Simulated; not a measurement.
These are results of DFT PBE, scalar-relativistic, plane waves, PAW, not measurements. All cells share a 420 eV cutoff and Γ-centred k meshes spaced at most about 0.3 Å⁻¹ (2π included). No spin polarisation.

All energies are static (0 K, no zero-point motion).

Two forms of KF were relaxed alike.

1.

```
K F
1.0
     0.00000    2.70937    2.70937
     2.70937    0.00000    2.70937
     2.70937    2.70937    0.00000
K F
1 1
Direct
  0.00000 0.00000 0.00000
  0.50000 0.50000 0.50000
```

2.

```
K F
1.0
     3.69130    0.00000    0.00000
    -1.84565    3.19676    0.00000
     0.00000    0.00000    3.36199
K F
1 1
Cartesian
  0.0000 0.0000 1.6810
  0.0000 2.1312 0.0000
```

**Question.** Which would you expect to be lower, and how large is the difference?

**Answer.** Cell 1 is lower, by 62 meV/atom. Cell 1 has the rock salt type, space group Fm-3m (No. 225), 19.9 Å³/atom and a gap of 5.97 eV on its mesh; cell 2 has the tungsten carbide type, space group P-6m2 (No. 187), 19.8 Å³/atom and a gap of 5.65 eV. In cell 1, K has 6 F at 2.71 Å; F has 6 K at 2.71 Å. In cell 2, K is surrounded by 6 F at 2.71 Å; F is surrounded by 6 K at 2.71 Å. Origin: cell 1, reached from a cell as deposited in COD, among other starts; cell 2, invented. Shaken at random and relaxed again, cell 1 came back. Checks on cell 1: no imaginary mode on a 4×4×4 q mesh.

Kohn–Sham gaps at this level usually fall short of measured ones. Cells without such a test can be saddle points.
